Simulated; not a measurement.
Runs of the program on Te2Pd. The structure is trigonal, space group P-3m1 (No. 164). The conventional cell has a = 4.028 Å, b = 4.028 Å, c = 5.118 Å, α = 90.00°, β = 90.00°, γ = 120.00°. Te (site symmetry 3m) has 3 Pd at 2.65 Å as nearest neighbours. Pd (site symmetry -3m) is surrounded by 6 Te at 2.65 Å.

```tsv
task	level	cell	points for each segment of the path	gap on the mesh (eV)	pressure (GPa)	largest force (eV/Å)
relaxation of cell and atoms	RPBE+D4	relaxed	-	none	0.0	-
band structure	PBE	as given	14	none	7.5	1.00
band structure	PBEsol	as given	14	none	3.1	0.77
single point	PBE	as given	-	none	7.5	1.00
band structure	RPBE	as given	14	none	9.7	(a)
band structure	LDA	as given	14	none	(b)	0.61
```

Alike in all rows: potentials or basis built-in PAW; no spin polarisation; k mesh 8 × 8 × 5; cutoff (eV) 420; smearing fermi-dirac 0.05 eV.

**Question.** Estimate the missing entries.

**Answer.** (a) 1.09; (b) 0.9.

Caveats: the PAW data sets come from PBE, with cores solved anew for the run's functional, which leaves a small shift of forces and pressure (some runs); spin-orbit coupling is left out, which moves the levels of the heavy elements (some runs); forces of over 1 eV/Å show positions far from the minimum, so gaps and moduli don't describe the material at rest (some runs); the plane-wave basis is chosen anew once the cell has moved, so the energies of steps on either side of that aren't comparable (some runs); pairwise dispersion overbinds metals, which lowers pressure and volume (some runs).

A k mesh can miss the band edges, and the runs leave out spin-orbit coupling on Pd, Te.

A gap of «none» marks a metal or a gap under the smearing width.

Wall-clock times with 3 atoms in the input: PBE single point, 2.7 s; PBE band structure, 5 s; RPBE band structure, 5.1 s; LDA band structure, 5.4 s; PBEsol band structure, 7.4 s; RPBE+D4 cell relaxation, 14 s. They ran on 2 threads of Arm Neoverse V2. Launch command: `dft run input.yaml --threads 2 --pin off --max-ram 5632MiB --backend cpu --events-out ev --progress --plain --runs-dir out`. The times give a sense of scale, and aren't a controlled comparison. The hosts were shared, so the times are rough. The program was a development build.
